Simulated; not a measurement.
Crystal: TlCl.

```xyz
2
Lattice="3.8340 0.0000 0.0000 0.0000 3.8340 0.0000 0.0000 0.0000 3.8340" Properties=species:S:1:pos:R:3 pbc="T T T"
Tl    0.0000    0.0000    0.0000
Cl    1.9170    1.9170    1.9170
```

Program: an electronic-structure code. Alike in all runs: cell as given; basis error allowed 0.001 eV/atom.

Question: Order these runs on this cell by their pressure, lowest first.
A. level LDA; potentials or basis all-electron LAPW, relativistic spinors; spin SOC, no magnetisation; k mesh 5 × 5 × 5; cutoff (eV) 145; smearing fermi-dirac 0.05 eV
B. level RPBE; potentials or basis all-electron LAPW, scalar-relativistic; spin off; k mesh 7 × 7 × 7; cutoff (eV) 145; smearing fermi-dirac 0.05 eV
C. level PBE; potentials or basis all-electron LAPW, scalar-relativistic; spin off; k mesh 7 × 7 × 7; cutoff (eV) 146; smearing gaussian 0.028 eV

Answer: A (-3.4 GPa), C (1.3 GPa), B (3.5 GPa).

Run times: 3 timed runs behind this (inputs of 2 atoms) took 7.8 to 57 s of wall time each, on one thread of Intel Xeon at 2.5 GHz (Skylake/Cascade Lake). The hosts were shared with other jobs. The program was a development build.
